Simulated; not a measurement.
# ZrC (Fm-3m): further runs

One crystal, ZrC, is run at these levels: PBE, PBEsol+D4, PBEsol+U, BLYP+D4; tasks: relaxation of cell and atoms.

Everything below comes from runs of the program. Logs are shortened: lines on timing, memory, paths and dates and some standing lists are left out, and cuts for length are marked.

## (1) The crystal as given

It takes space group Fm-3m (No. 225, cubic). Conventional cell: a = 4.730 Å, b = 4.730 Å, c = 4.730 Å, α = 90.00°, β = 90.00°, γ = 90.00°. Zr (site symmetry m-3m) has 6 C at 2.37 Å as nearest neighbours. C (site symmetry m-3m) is surrounded by 6 Zr at 2.37 Å.

## (2) Relaxation of cell and atoms, PBE

input.yaml reads:

```yaml
crystal:
  lattice:
    - [0.0, 2.365, 2.365]
    - [2.365, 0.0, 2.365]
    - [2.365, 2.365, 0.0]
  atoms:
    - { symbol: Zr, position: [0.5, 0.5, 0.5] }
    - { symbol: C, position: [0.0, 0.0, 0.0] }
hamiltonian:
  xc: pbe
  pseudopotentials: { kind: paw }
kpoints:
  mp_grid: { grid: [10, 10, 10] }
scf:
  occupations: { method: fermi_dirac, width: 0.05 }
output:
  forces: true
  stress: true
  write_density: true
  write_potential: true
  elf: true
  volumetric_format: npy
relax:
  f_tol: 0.01
  max_steps: 40
  cell: { stress_tol: 0.05 }
```

Potentials or basis: built-in PAW.

Run with:

```console
dft run input.yaml --threads 2 --pin off --max-ram 5120MiB --backend cpu --events-out ev --progress --plain --runs-dir out
```

The log of the run:

```text
Warning: RAYON_NUM_THREADS=2 ignored (pool sized by the plan → 2); use --threads N
Engine: dft, aarch64-unknown-linux-gnu
Pseudopotentials: kind: paw
Pseudopotential: Zr, paw, valence charge 12, recommended cutoff 420 eV (normal), Zr.paw
Pseudopotential: C, paw, valence charge 4, recommended cutoff 420 eV (normal), C.paw
Functional definition: PBE
  parameter kappa = 0.804
  parameter beta = 0.06672455060314922
  exchange = pbe_x(kappa = kappa, mu = beta*pi^2/3)
  correlation = pbe_c(beta = beta)
Crystal: 2 atoms, lattice volume = 26.456 Å³
Basis set: ecut = 420 eV, 531 PW (Γ), exchange–correlation on 48×48×48 points (8 copies of the dense FFT grid, shifted against one another)
Bands: 12, of which v1, the nominal top of the filled ones, is band 8 counted from 1 (7 counted from 0)
Symmetry: 48 space group operations
Space group: Fm-3m (ITA 225), of the structure as read, at distance tolerance 3.0e-5 Å
k-points: 47 of 1000
Non-local potential: Zr, projectors of the file, l = 0: 3, l = 1: 2, l = 2: 2, l = 3: 2
Non-local potential: C, projectors of the file, l = 0: 2, l = 1: 2, l = 2: 1
PAW form: soft (Blöchl's): semilocal exchange-correlation on the pseudo side does not see the compensation charge
PAW one-centre angular grid: Zr, 590 points (default); XC on 64 Gauss nodes
PAW one-centre angular grid: C, 110 points (default); XC on 64 Gauss nodes
Initial density: superposition of atomic densities (neutral atoms: chi_scale 0, normalization atom), corrected by the library's trained network
Initial wavefunctions: pseudopotential atomic-orbital guess
Functional: x = pbe(κ = 0.804, μ = 0.2195149727645171), c = pbe(β = 0.06672455060314922)
SCF iter   1: F=—  HF=-4436.491973 eV  |F-HF|=—  |Δ(HF+E_count)|=         —  Δρ=1.60e-3  dr2=7.19e-4  ethr=1.77e-3  ⟨swp⟩=5.0  Hψ=2836  notcnv=0
preconditioner: auto → none  [metal: Δε(μ)=0.099 eV  Ē_g=17.920 eV  σ=0.050 eV  W_gap=0.44  n_scr=8 (ndim 8)  ℏωp=27.0 eV  f_vac=0.000  D(μ)=0.30/eV (n_scr^D=0)  sad-step TF]
SCF iter   2: F=—  HF=-4436.491537 eV  |F-HF|=—  |Δ(HF+E_count)|=   4.35e-4  Δρ=9.40e-4  dr2=2.74e-4  ethr=4.49e-6  ⟨swp⟩=2.5  Hψ=1220  notcnv=0
SCF iter   3: F=—  HF=-4436.491509 eV  |F-HF|=—  |Δ(HF+E_count)|=   2.79e-5  Δρ=2.66e-4  dr2=1.59e-5  ethr=1.72e-6  ⟨swp⟩=2.0  Hψ=716  notcnv=0
SCF iter   4: F=—  HF=-4436.491503 eV  |F-HF|=—  |Δ(HF+E_count)|=   6.52e-6  Δρ=8.37e-5  dr2=1.51e-6  ethr=9.96e-8  ⟨swp⟩=2.2  Hψ=916  notcnv=0
iter 5 did not close the SCF: its close was put off for the readings that it lacked (scf_convergence_deferred on its scf_iter line)
SCF iter   5: F=-4436.491502 eV  HF=-4436.491502 eV  |F-HF|=3.30e-10  |Δ(HF+E_count)|=   4.62e-7  Δρ=1.04e-5  dr2=1.48e-8  ethr=9.46e-9  ⟨swp⟩=2.0  Hψ=927  notcnv=0
SCF iter   6: F=-4436.491502 eV  HF=-4436.491502 eV  |F-HF|=2.19e-9  |Δ(HF+E_count)|=   6.94e-9  Δρ=4.51e-6  dr2=3.12e-9  ethr=9.22e-11  ⟨swp⟩=5.4  Hψ=2802  notcnv=0
SCF 1 converged in 6 iterations: F = -4436.491502 eV  dr2 = 3.12e-9
relax step   1: F+E_penalty+E_count = -4436.49150227 eV  Δ(F+E_penalty+E_count) = +0.000e0 eV  max|allowed force component| = 9.894e-30 eV/Å  Δτ_max = 0.0000 Å  P = -2.923 GPa  Ω = 26.456 Å³  (6 SCF iters, dr2 threshold 1.00e-7 eV, accepted)
[... 54 lines left out ...]
SCF iter   6: F=-4436.494818 eV  HF=-4436.494818 eV  |F-HF|=1.82e-12  |Δ(HF+E_count)|=  9.09e-13  Δρ=2.46e-9  dr2=7.13e-16  ethr=1.00e-12  ⟨swp⟩=1.0  Hψ=564  notcnv=0
iter 7 did not close the SCF: its close was put off for the readings that it lacked (scf_convergence_deferred on its scf_iter line)
SCF iter   7: F=-4436.494818 eV  HF=-4436.494818 eV  |F-HF|=1.82e-12  |Δ(HF+E_count)|=    0.00e0  Δρ=1.05e-9  dr2=3.07e-16  ethr=1.00e-12  ⟨swp⟩=1.0  Hψ=564  notcnv=0
SCF iter   8: F=-4436.494818 eV  HF=-4436.494818 eV  |F-HF|=1.82e-12  |Δ(HF+E_count)|=  1.82e-12  Δρ=1.72e-10  dr2=4.15e-18  ethr=1.00e-12  ⟨swp⟩=2.0  Hψ=1608  notcnv=0
SCF 5 converged in 8 iterations: F = -4436.494818 eV  dr2 = 4.15e-18
relax step   5: F+E_penalty+E_count = -4436.49481846 eV  Δ(F+E_penalty+E_count) = +3.749e-4 eV  max|allowed force component| = 1.167e-29 eV/Å  Δτ_max = 0.0000 Å  P = -0.024 GPa  Ω = 26.103 Å³  stress off target by 2.43e-2 GPa  SCF on the basis re-selected at this cell (its energy is not comparable with the rows above)  (8 SCF iters)
basis re-selected at this cell: Δ(F+E_penalty+E_count) = +3.749e-4 eV, ΔP = -0.023 GPa vs the last step (what re-selecting the basis moved, of the pressure what is left beyond the Pulay correction that the steps carried, after the strain that the cell walked since its last selection, with what the two solves' SCF thresholds leave and, on support functions, any second-order correction that the steps lacked; it is no measure of the basis error at this ecutwfc). This SCF's stress stands 2.43e-2 GPa from its target on what of the cell is left free (relax.cell.stress_tol is 5.00e-2 GPa) and its largest allowed force component is 1.17e-29 eV/Å (relax.f_tol is 1.00e-2 eV/Å): within both
SCF converged after 8 iterations
Free energy (F): -4436.494818 eV
Harris-Foulkes:  -4436.494818 eV  (|F-HF|=1.82e-12)
Internal energy: -4436.492300 eV  (E = F + TS)
E sigma→0 (E₀):  -4436.493559 eV
Entropy (-TS):   -0.002518 eV (-1.259 meV/atom)
Fermi energy:    14.783977 eV
--- Per-component energies (eV) ---
  E_band       = -50.269874
  E_kinetic    = 422.205224
  E_local      = -597.538482  (includes V_loc(G=0)·N_el)
  E_nonlocal   = 104.380762
  E_hartree    = 179.362484
  E_xc         = -211.332345
  E_vxc        = -252.641914  (∫ρ·V_xc dr)
  E_paw        = -3051.987188  (= ΣΔE_a)
  E_vpaw       = -85.400466  (= ΣTr[D̂ρ^β])
  E_aug_tail   = 0.000034  (compensation charges beyond the density's cutoff)
  E_ewald      = -1281.582790
  E_smearing   = -0.002518  (= −TS)
  E_closure    = 0.000000  (closes the sum)
  Σ components = -4436.494818   (vs F -4436.494818, Δ=0.00e0)
--- Forces (eV/Å), atoms counted from 1 ---
  atom   1  Zr     0.00000000    -0.00000000    -0.00000000
  atom   2  C     -0.00000000     0.00000000     0.00000000
  max |Σ_I F_I| component: 2.29e-29 eV/Å
--- Stress (GPa, compression-positive) ---
       -0.024348      -0.000000      -0.000000
       -0.000000      -0.024348      -0.000000
       -0.000000      -0.000000      -0.024348
  P = ⅓ Tr σ = -0.0243 GPa (-0.243 kbar)
--- Band table (eV; the first three rows and the last of 47) ---
  k-point 0: bands = ["-33.3446", "-11.0608", "-11.0608", "-11.0608", "3.4849", "15.7073", "15.7073", "15.7073", "15.8673", "15.8673", "15.8673", "17.5711"]
  k-point 1: bands = ["-33.3352", "-11.1466", "-11.0683", "-11.0683", "3.7084", "14.4106", "14.7034", "14.7034", "16.2364", "16.2364", "16.6710", "18.6707"]
  k-point 2: bands = ["-33.3105", "-11.3648", "-11.0878", "-11.0878", "4.3232", "12.8243", "13.5201", "13.5201", "16.8836", "16.8836", "17.2380", "20.5348"]
  k-point 46: bands = ["-33.2126", "-11.6300", "-11.4943", "-11.3592", "5.2587", "12.3584", "12.4632", "12.4678", "17.1775", "18.8643", "20.4064", "21.3434"]
--- Relaxed structure (4 steps of the walk, 4 accepted, 1 SCFs on fresh bases) ---
  F+E_penalty+E_count = -4436.49481846 eV   max|allowed force component| = 1.167e-29 eV/Å   (the final SCF, on the basis selected at the relaxed cell)
  cell:  # Å, volume = 26.1034 Å³
    - [-1.2738430082238982e-34, 2.354446372343257, 2.354446372343257]
    - [2.354446372343257, -1.019074406579118e-33, 2.354446372343257]
    - [2.354446372343257, 2.354446372343257, 1.6050421903621107e-33]
  atoms:
    - { symbol: Zr, position: [0.5, 0.5, 0.5] }
    - { symbol: C, position: [7.422430855087194e-36, -6.362083590074937e-36, -1.314830608615697e-35] }
```

Wall time 2.6 s (2 threads of Arm Neoverse V2, shared host); peak memory 0.27 GiB.

Results:

| Item | Value |
| --- | --- |
| Free energy | -4436.4948 eV |
| Relaxed volume | 13.05 Å³/atom |
| Relaxed cell | a = 3.330 Å, b = 3.330 Å, c = 3.330 Å, α = 60.00°, β = 60.00°, γ = 60.00° |
| Space group after relaxing (to 0.05 Å) | Fm-3m (No. 225) |
| Energy gained by relaxing | 1.7 meV/atom |
| Ionic steps | 5 |
| Pressure after relaxing | 0.0 GPa |
| Band gap on the k mesh | none (metal or under the smearing width) |

The path:
```
step  energy change (eV)  largest force (eV/Å)  volume (Å³)
   1              0.0000                0.0000        26.46
   2             -0.0011                0.0000        25.77
   3             -0.0037                0.0000        26.11
   4             -0.0037                0.0000        26.10
   5             -0.0033                0.0000        26.10
```

Final structure:
```
Zr C
1.0
     0.00000    2.35445    2.35445
     2.35445    0.00000    2.35445
     2.35445    2.35445    0.00000
Zr C
1 1
Direct
  0.50000 0.50000 0.50000
  0.00000 0.00000 0.00000
```

Caveat: the plane-wave basis is chosen anew once the cell has moved, so the energies of steps on either side of that aren't comparable.

## (3) Relaxation of cell and atoms, PBEsol+D4

input.yaml, as its differences from that of step 2:

```diff
@@ -9,4 +9,5 @@
 hamiltonian:
-  xc: pbe
+  xc: pbesol
   pseudopotentials: { kind: paw }
+  dispersion: d4
 kpoints:
@@ -18,6 +19,2 @@
   stress: true
-  write_density: true
-  write_potential: true
-  elf: true
-  volumetric_format: npy
 relax:
```

Potentials or basis: built-in PAW.

Run with:

```console
dft run input.yaml --threads 2 --pin off --max-ram 5120MiB --backend cpu --events-out ev --progress --plain --runs-dir out
```

The log of the run:

```text
Warning: RAYON_NUM_THREADS=2 ignored (pool sized by the plan → 2); use --threads N
[... 4 set-up lines as earlier in the session ...]
Functional definition: PBEsol
  exchange = pbesol_x
  correlation = pbesol_c
Crystal: 2 atoms, lattice volume = 26.456 Å³
Basis set: ecut = 420 eV, 531 PW (Γ), exchange–correlation on 48×48×48 points (8 copies of the dense FFT grid, shifted against one another)
Bands: 12, of which v1, the nominal top of the filled ones, is band 8 counted from 1 (7 counted from 0)
[... 2 set-up lines as earlier in the session ...]
k-points: 47 of 1000
[... 3 set-up lines as earlier in the session ...]
[... 135 lines left out ...]
  E_nonlocal   = 106.247876
  E_hartree    = 174.252965
  E_xc         = -210.335507
  E_vxc        = -252.541260  (∫ρ·V_xc dr)
  E_paw        = -2994.318479  (= ΣΔE_a)
  E_vpaw       = -86.884226  (= ΣTr[D̂ρ^β])
  E_aug_tail   = 0.000033  (compensation charges beyond the density's cutoff)
  E_ewald      = -1296.147242
  E_disp       = -0.296093  (pairwise vdW)
  E_core_change = 0.186821  (= ΣΔE_core)
  E_smearing   = -0.002481  (= −TS)
  E_closure    = -0.000000  (closes the sum)
  Σ components = -4377.466835   (vs F -4377.466835, Δ=0.00e0)
--- Forces (eV/Å), atoms counted from 1 ---
  atom   1  Zr     0.00000000     0.00000000    -0.00000000
  atom   2  C     -0.00000000     0.00000000    -0.00000000
  max |Σ_I F_I| component: 5.81e-29 eV/Å
--- Stress (GPa, compression-positive) ---
       -0.000395      -0.000000      -0.000000
       -0.000000      -0.000395      -0.000000
       -0.000000      -0.000000      -0.000395
  P = ⅓ Tr σ = -0.0004 GPa (-0.004 kbar)
--- Relaxed structure (6 steps of the walk, 5 accepted, 2 SCFs on fresh bases) ---
  F+E_penalty+E_count = -4377.46683517 eV   max|allowed force component| = 3.405e-29 eV/Å   (the final SCF, on the basis selected at the relaxed cell)
  cell:  # Å, volume = 25.2333 Å³
    - [2.649195445956642e-33, 2.327990102157935, 2.327990102157935]
    - [2.327990102157935, 3.4644548416379254e-33, 2.327990102157935]
    - [2.327990102157935, 2.327990102157935, 4.0762976263164716e-34]
  atoms:
    - { symbol: Zr, position: [0.49999999999999994, 0.49999999999999994, 0.49999999999999994] }
    - { symbol: C, position: [4.3062590491904017e-47, -4.537710301886757e-47, -4.87464064109838e-47] }
```

It took 5.1 s on 2 threads of Arm Neoverse V2, shared host; peak memory 0.27 GiB.

Results:

```
Free energy                            : -4377.4668 eV
Relaxed volume                         : 12.62 Å³/atom
Relaxed cell                           : a = 3.292 Å, b = 3.292 Å, c = 3.292 Å, α = 60.00°, β = 60.00°, γ = 60.00°
Space group after relaxing (to 0.05 Å) : Fm-3m (No. 225)
Energy gained by relaxing              : 20.5 meV/atom
Ionic steps                            : 7
Pressure after relaxing                : 0.0 GPa
```

Step by step:
| step | energy change (eV) | largest force (eV/Å) | volume (Å³) |
| --- | --- | --- | --- |
| 1 | 0.0000 | 0.0000 | 26.46 |
| 2 | -0.0419 | 0.0000 | 25.32 |
| 3 | -0.0422 | 0.0000 | 25.24 |
| 4 | -0.0422 | 0.0000 | 25.24 |
| 5 | -0.0409 | 0.0000 | 25.24 |
| 6 | -0.0409 | 0.0000 | 25.23 |
| 7 | -0.0409 | 0.0000 | 25.23 |

Final structure:
```yaml
crystal:
  lattice:
    - [0.00000, 2.32799, 2.32799]
    - [2.32799, 0.00000, 2.32799]
    - [2.32799, 2.32799, 0.00000]
  atoms:
    - { symbol: Zr, position: [0.50000, 0.50000, 0.50000] }
    - { symbol: C, position: [0.00000, 0.00000, 0.00000] }
```

Caveat: the plane-wave basis is chosen anew once the cell has moved, so the energies of steps on either side of that aren't comparable; the PAW data sets come from PBE, with cores solved anew for the run's functional, which leaves a small shift of forces and pressure.

(Part 1 of 2 ends here.)
